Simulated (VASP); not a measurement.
A run of VASP 6.6.1 is set up as follows.

File INCAR:

```
SYSTEM = TaS
ALGO = Fast ; EDIFF = 1E-6
ENCUT = 520 ; GGA = PS
ISIF = 2 ; ISMEAR = 0
LASPH = .TRUE. ; LCHARG = .FALSE.
LREAL = .FALSE. ; LWAVE = .FALSE.
NBANDS = 16 ; NELM = 100
PREC = Accurate ; SIGMA = 0.15
```

Contents of KPOINTS:

```
k-points
0
G
  18 18 14
  0 0 0
```

Contents of POSCAR:

```
TaS
1.0
    3.2808899246      0.0000000000      0.0000000000
   -1.6404449623      2.8413340218      0.0000000000
    0.0000000000      0.0000000000      3.3327070000
Ta S
1 1
Direct
    0.6666666667      0.3333333333      0.0000000000
    0.0000000000      0.0000000000      0.5000000000
```

Potentials or basis: VASP PAW PBE potentials, release 64 (Ta_pv, S).

Run with:

```sh
$ cat potpaw_PBE.64/Ta_pv/POTCAR potpaw_PBE.64/S/POTCAR > POTCAR
$ mpirun -np 1 vasp_std > vasp.out
```

(1) What does it give for the band gap on the k mesh?

(2) Estimate the pressure.

Answers

(1) none (metal or under the smearing width).

(2) -6.5 GPa.

Caveat: the PAW data sets were made with another functional, which shifts forces and pressure a little.

The PBEsol single point behind this (2 atoms in its input) took 46 s on one MPI rank of Intel Xeon 6975P-C (Granite Rapids). The host was shared with other jobs.
